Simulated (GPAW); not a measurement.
Crystal: Sc.

```xyz
2
Lattice="3.3090 0.0000 0.0000 -1.6545 2.8657 0.0000 0.0000 0.0000 5.2733" Properties=species:S:1:pos:R:3 pbc="T T T"
Sc    1.6545    0.9552    3.9550
Sc    0.0000    1.9105    1.3183
```

- Program: GPAW 26.7.0
- Task: relaxation of cell and atoms
- Functional: r4SCAN
- Potentials or basis: GPAW PAW data sets (gpaw-data 1.2.1)
- Cutoff: 600 eV
- Basis: pw
- k mesh: 7 × 7 × 4
- Occupations: fermi-dirac, width 0.05 eV
- Spin: no spin polarisation

At the start: pressure -0.4 GPa; volume 25.00 Å³/atom.

Q: How do energy, volume and symmetry change on relaxing?

A: Over 4 steps the energy falls by 5.3 meV/atom and the volume is 24.69 Å³/atom (-1.2 %); space group P6_3/mmc (No. 194, to 0.05 Å).

The path:
```csv
step,energy change (eV),largest force (eV/Å),pressure (GPa),volume (Å³)
1,0.0000,0.0000,-0.38,50.00
2,-0.0017,0.0000,-0.33,49.94
3,-0.0086,0.0000,0.49,49.05
4,-0.0107,0.0000,0.15,49.39
```

Final structure:
```yaml
crystal:
  lattice:
    - [3.32840, 0.00000, 0.00000]
    - [-1.66420, 2.88248, 0.00000]
    - [0.00000, 0.00000, 5.14777]
  atoms:
    - { symbol: Sc, position: [0.66667, 0.33333, 0.75000] }
    - { symbol: Sc, position: [0.33333, 0.66667, 0.25000] }
```

Caveat: the real-space grid changes only in steps as the cell moves; the PAW data sets were made with another functional, which shifts forces and pressure a little.

Time and hardware: a run of the r4SCAN cell relaxation behind this (2 atoms in its input) needed 9.7 min of wall time on one thread of Arm Neoverse V1. The host was shared, so the time is rough.
